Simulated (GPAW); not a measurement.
Crystal: AlAs.

```
As Al
1.0
     0.00000    2.83040    2.83040
     2.83040    0.00000    2.83040
     2.83040    2.83040    0.00000
As Al
1 1
Direct
  0.75000 0.75000 0.75000
  0.00000 0.00000 0.00000
```

Base run:

```yaml
Program: GPAW 26.7.0
Functional: AM05
Potentials_or_basis: PAW data sets generated in the run's folder for this functional
Cutoff: 400 eV
Basis: pw
k_mesh: 7 × 7 × 7
Occupations: fermi-dirac, width 0.001 eV
Spin: no spin polarisation
```

Its results: band gap on the k mesh 1.50 eV, indirect (least direct gap 2.03 eV); electronic dielectric tensor (diagonal) 8.61.

Q: After a change of settings the same cell gave: band gap on the k mesh 1.43 eV, indirect (least direct gap 1.98 eV); electronic dielectric tensor (diagonal) 8.78. Which change was it?
A. functional from AM05 to PBEsol
B. functional from AM05 to RPBE; potentials or basis from PAW data sets generated in the run's folder for this functional to the program's PAW data sets (release 1.2.1) made for this functional
C. functional from AM05 to GLLB-SC; potentials or basis from PAW data sets generated in the run's folder for this functional to the program's PAW data sets (release 1.2.1) made for this functional

A: A.

Caveats: the long-wavelength limit can be off by a per cent or two.

Run times: 6 timed runs behind this (inputs of 2 atoms) needed 99 s to 1.9 min of wall time each (median 1.7 min), on one thread of Arm Neoverse V1. The hosts were shared with other jobs.
